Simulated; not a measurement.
Infrared modes and screening in BaTiO3 (tetragonal BaTiO3 sites, P4mm)

From the experimental literature:
- ε∞: 5.3 (high-frequency dielectric constant from IR ellipsometry; ellipsometry; Tensor component or domain orientation not stated for the tetragonal crystal; temperature and photon energy of evaluation not stated; “Optical probe of ferroelectric order in bulk and thin film perovskite titanates”, 2013, arxiv:1309.1245)

Perturbation theory with PBEsol on the PBEsol cell, ground state and force constants on a 6×6×6 mesh. No spin polarisation and no zero-point or thermal motion.

It is tetragonal, P4mm (No. 99); conventional cell a = 3.955 Å, c = 4.045 Å, 12.66 Å³ an atom. Ba has 12 O at 2.77–2.88 Å; Ti has 6 O at 1.84–2.20 Å; O has 2 Ti at 1.98 Å and 4 Ba at 2.77–2.88 Å; O has 2 Ti at 1.84–2.20 Å and 4 Ba at 2.80 Å.

```cif
data_structure
_symmetry_space_group_name_H-M 'P4mm'
_symmetry_Int_Tables_number 99
_cell_length_a 3.9553
_cell_length_b 3.9553
_cell_length_c 4.0450
_cell_angle_alpha 90.000
_cell_angle_beta 90.000
_cell_angle_gamma 90.000
_cell_volume 63.28
loop_
_atom_site_label
_atom_site_type_symbol
_atom_site_symmetry_multiplicity
_atom_site_Wyckoff_symbol
_atom_site_fract_x
_atom_site_fract_y
_atom_site_fract_z
_atom_site_occupancy
Ba1 Ba 1 b 0.50000 0.50000 0.58265 1
Ti1 Ti 1 a 0.00000 0.00000 0.09779 1
O1 O 2 c 0.00000 0.50000 0.06344 1
O2 O 1 a 0.00000 0.00000 0.55267 1
```

Optical modes without the longitudinal term (negative means imaginary):
```json
{"ω (cm⁻¹)": "-115", "degeneracy": "2", "IR intensity, summed over the level ((D/Å)²/amu)": "153.93"}
{"ω (cm⁻¹)": "164", "degeneracy": "1", "IR intensity, summed over the level ((D/Å)²/amu)": "6.21"}
{"ω (cm⁻¹)": "171", "degeneracy": "2", "IR intensity, summed over the level ((D/Å)²/amu)": "3.92"}
{"ω (cm⁻¹)": "284", "degeneracy": "1", "IR intensity, summed over the level ((D/Å)²/amu)": "0.00"}
{"ω (cm⁻¹)": "287", "degeneracy": "2", "IR intensity, summed over the level ((D/Å)²/amu)": "0.55"}
{"ω (cm⁻¹)": "313", "degeneracy": "1", "IR intensity, summed over the level ((D/Å)²/amu)": "39.09"}
{"ω (cm⁻¹)": "468", "degeneracy": "2", "IR intensity, summed over the level ((D/Å)²/amu)": "7.64"}
{"ω (cm⁻¹)": "519", "degeneracy": "1", "IR intensity, summed over the level ((D/Å)²/amu)": "14.33"}
```

One optical level at Γ is imaginary (115i cm⁻¹, printed negative), so this structure is unstable at this level. Of the real levels 6 are infrared active, the strongest at 313 cm⁻¹.

The electronic dielectric tensor ε∞ is 6.44 along x and y, 5.73 along z. Born charges, averaged over directions: Ba +2.79, Ti +6.59, O -3.24 to -2.91 e. The program notes that the ground state's band table doesn't vouch for all the bands that the response reads.

For comparison, on the r2SCAN cell the mean ε∞ is 5.45 with r2SCAN (ground state on 6×6×6; least gap 2.23 eV).

Calculation and measurement side by side:
- ε∞, measured 5.3: PBEsol gives 6.44 along x and y, 5.73 along z.
Reports marked as nanostructured, strained, doped, implanted or mixed samples, and transport gaps, were set aside.

The runs are scalar-relativistic, without spin-orbit coupling.

Timing: 7 timed runs behind this needed 5 to 50 s of wall time each (median 25 s), on 2 threads of AMD EPYC 7R13 (Zen 3), plus one NVIDIA H100 GPU for 2 of the runs. For example: PBE band structure (5 atoms), 5 s on 2 threads; r2SCAN single point (5 atoms), 6.6 s on 2 threads; PBEsol phonon run, 20 s on one NVIDIA H100 GPU, with 2 threads; PBE relaxation (5 atoms), 25 s on 2 threads; PBEsol relaxation (5 atoms), 36 s on 2 threads; r2SCAN relaxation (5 atoms), 50 s on 2 threads. Launch command of the longest: `dft run input.yaml --threads 2 --pin off --max-ram 20275MiB --backend cpu --events-out ev --progress --plain --runs-dir out`. This isn't a like-for-like benchmark. The hosts were shared with other jobs. The program was a development build.
